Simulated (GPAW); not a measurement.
Crystal: LiBr.

```
Br Li
1.0
     0.00000    2.75065    2.75065
     2.75065    0.00000    2.75065
     2.75065    2.75065    0.00000
Br Li
1 1
Direct
  0.50000 0.50000 0.50000
  0.00000 0.00000 0.00000
```

Base run:

```yaml
Program: GPAW 26.7.0
Functional: PBEsol
Potentials_or_basis: PAW data sets generated in the run's folder for this functional
Cutoff: 800 eV
Basis: pw
k_mesh: 8 × 8 × 8
Occupations: gaussian, width 0.1 eV
Spin: no spin polarisation
```

Its results: band gap on the k mesh 4.77 eV, direct; pressure -1.2 GPa.

Q: The run is repeated on the same cell with these changes: occupations from gaussian, width 0.1 eV to gaussian, width 0.05 eV; dispersion from none to D4. What comes out?

A: Band gap on the k mesh 4.77 eV, direct; pressure -1.8 GPa.

Timing: of two timed runs behind this (inputs of 2 atoms), the shorter needed 11 s of wall time and the longer 12 s, on one thread of Intel Xeon Platinum 8488C (Sapphire Rapids). Among them: PBEsol single point, 11 s. The hosts were shared with other jobs.
